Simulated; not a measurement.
A plane-wave DFT run (scalar-relativistic PAW potentials unless the input names others): input and command.

```yaml
crystal:
  lattice:
    - [0.0, 2.7701604146, 2.7701604146]
    - [2.7701604146, 0.0, 2.7701604146]
    - [2.7701604146, 2.7701604146, 0.0]
  atoms:
    - { symbol: In, position: [0.0, 0.0, -0.0051644648] }
    - { symbol: P, position: [0.5, 0.5, 0.5191443818] }
basis:
  ecutwfc: 420
kpoints:
  mp_grid: { grid: [18, 18, 18] }
hamiltonian:
  xc: pbe
scf:
  occupations: { method: fixed }
  max_iter: 50
output:
  forces: true
  eigenvalues: true
  stress: true
```

```bash
dft run input.yaml --threads 2 --pin off --max-ram 5120MiB --backend cpu --events-out ev --progress --plain --runs-dir out
```

Abridged log:
```
Pseudopotentials: kind: paw
Pseudopotential: In, paw, valence charge 13, recommended cutoff 420 eV (normal)
Pseudopotential: P, paw, valence charge 5, recommended cutoff 420 eV (normal)
Functional definition: PBE
Crystal: 2 atoms, lattice volume = 42.515 Å³
Basis set: ecut = 420 eV, 869 PW (Γ), exchange–correlation on 54×54×54 points (8 copies of the dense FFT grid, shifted against one another)
Bands: 13, of which v1, the nominal top of the filled ones, is band 9 counted from 1 (8 counted from 0)
Symmetry: 4 space group operations
Space group: Imm2 (ITA 44), of the structure as read, at distance tolerance 3.5e-5 Å
k-points: 865 of 5832 (time reversal used)
Initial density: superposition of atomic densities (neutral atoms: chi_scale 0, normalization atom), corrected by the library's trained network
Initial wavefunctions: pseudopotential atomic-orbital guess
Functional: x = pbe(κ = 0.804, μ = 0.21951497), c = pbe(β = 0.06672455)
SCF iter   1: F=—  HF=-6353.337697 eV  |F-HF|=—  |Δ(HF+E_count)|=         —  Δρ=3.80e-3  dr2=7.99e-3  ethr=1.77e-3  ⟨swp⟩=5.0  Hψ=59175  notcnv=0  defer=1672
SCF iter   2: F=—  HF=-6353.334749 eV  |F-HF|=—  |Δ(HF+E_count)|=   2.95e-3  Δρ=1.17e-3  dr2=5.83e-4  ethr=4.44e-5  ⟨swp⟩=3.2  Hψ=24217  notcnv=0  defer=1730
SCF iter   3: F=—  HF=-6353.334701 eV  |F-HF|=—  |Δ(HF+E_count)|=   4.76e-5  Δρ=5.00e-4  dr2=9.63e-5  ethr=3.24e-6  ⟨swp⟩=2.1  Hψ=15465  notcnv=0  defer=1722
SCF iter   4: F=—  HF=-6353.334717 eV  |F-HF|=—  |Δ(HF+E_count)|=   1.58e-5  Δρ=1.07e-4  dr2=4.26e-6  ethr=5.35e-7  ⟨swp⟩=2.8  Hψ=19206  notcnv=0  defer=1694
SCF iter   5: F=—  HF=-6353.334716 eV  |F-HF|=—  |Δ(HF+E_count)|=   1.24e-6  Δρ=3.45e-5  dr2=3.87e-7  ethr=2.37e-8  ⟨swp⟩=2.1  Hψ=18121  notcnv=0  defer=1693
SCF iter   6: F=-6353.334716 eV  HF=-6353.334716 eV  |F-HF|=7.38e-8  |Δ(HF+E_count)|=   1.79e-7  Δρ=1.69e-5  dr2=8.33e-8  ethr=5.56e-10  ⟨swp⟩=9.8  Hψ=69205  notcnv=0
SCF 1 converged in 6 iterations: F = -6353.334716 eV  dr2 = 8.33e-8
SCF converged after 6 iterations
Free energy (F): -6353.334716 eV
Harris-Foulkes:  -6353.334716 eV  (|F-HF|=7.38e-8)
Internal energy: -6353.334716 eV  (E = F + TS)
E sigma→0 (E₀):  -6353.334716 eV
Fermi energy:    9.551810 eV
--- Forces (eV/Å), atoms counted from 1 ---
  atom   1  In     0.06047095     0.06047095     0.00000000
  atom   2  P     -0.06048973    -0.06048973     0.00000000
--- Stress (GPa, compression-positive) ---
        0.301098      -0.039919       0.000000
       -0.039919       0.301098       0.000000
        0.000000       0.000000      -0.337635
  P = ⅓ Tr σ = 0.0882 GPa (0.882 kbar)
```

**Question.** What should be changed?

**Answer.** The fault is fixed occupations on a metal: they fill the same number of bands at every k-point, while the true filling differs from point to point (scf.occupations: {"method": "gaussian", "width": 0.15} → {"method": "fixed"}, the first being the value of the sound run). Setting it back cures it. The run converged all the same, with an energy at zero smearing 85.61 meV/atom above the reference's, pressure 0.09 GPa, largest force 0.086 eV/Å, no gap on the mesh, so convergence alone doesn't show that an input is right. A reference run from the same start on usual settings converged with pressure 0.26 GPa, largest force 0.199 eV/Å, no gap on the mesh.

It took 97 s on 2 threads of Intel(R) Xeon(R) Processor @ 2.50GHz (Skylake/Cascade Lake), on a shared host, peak memory 0.82 GiB.